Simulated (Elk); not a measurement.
## Compton profiles of Sn (Fd-3m)

```
CELL_PARAMETERS angstrom
0.00000 3.23334 3.23334
3.23334 0.00000 3.23334
3.23334 3.23334 0.00000
ATOMIC_POSITIONS crystal
Sn 0.50000 0.50000 0.50000
Sn 0.75000 0.75000 0.75000
```

Computed, not measured; unless marked otherwise by PBEsol, all-electron APW+lo in Elk 11.2.3 with local patches, scalar-relativistic. k mesh 8×8×8, Fermi-Dirac smearing of 0.027 eV, RKmax 7.5. Cell and positions are as listed in the database, not relaxed. This phase needn't be the one found at ambient conditions.

The momentum density of the 40 electrons in bands (cores left out) is summed up to 8 bohr⁻¹ and integrated over planes: J(p) = ∬ ρ(p) d²p⊥, in electrons a cell per bohr⁻¹, impulse approximation, no correlation correction.

What are the directional profiles (Cartesian directions)?

```csv
p (bohr⁻¹),J[100],J[110],J[111]
0.00,12.534,12.462,12.525
0.25,12.189,11.993,11.975
0.50,10.239,10.279,10.458
0.75,7.749,7.931,7.841
1.00,6.413,6.356,6.324
1.25,5.822,5.827,5.817
1.50,5.212,5.203,5.240
1.75,4.502,4.488,4.521
2.00,3.748,3.760,3.731
2.25,3.021,3.009,2.986
2.50,2.366,2.358,2.356
2.75,1.808,1.816,1.824
3.00,1.351,1.345,1.366
3.25,1.000,0.997,0.998
3.50,0.729,0.732,0.720
3.75,0.523,0.521,0.519
4.00,0.373,0.372,0.374
```

How many electrons have |p| along the first direction under 4 bohr⁻¹?

Twice the area under J[100] is 36.56 (the cutoff trims the planes, and the coarse grid in p adds an error of a per cent or so) of 40; the rest lies at higher momentum, in the tails that orthogonality to the cores and any tightly bound shells give, or beyond the cutoff.

Limits of these numbers: this read-out of Elk was held against a second program or published values on a few crystals only; momentum cutoff trims the tails of tight shells; anisotropy of a metal carries mesh noise.

Time and hardware: the Elk run behind this (2 atoms in its input, one SCF iteration) needed 2.1 min (wall time) on one thread of Arm Neoverse V1. The command was `OMP_NUM_THREADS=1 elk`. The host was shared, so the time is rough.
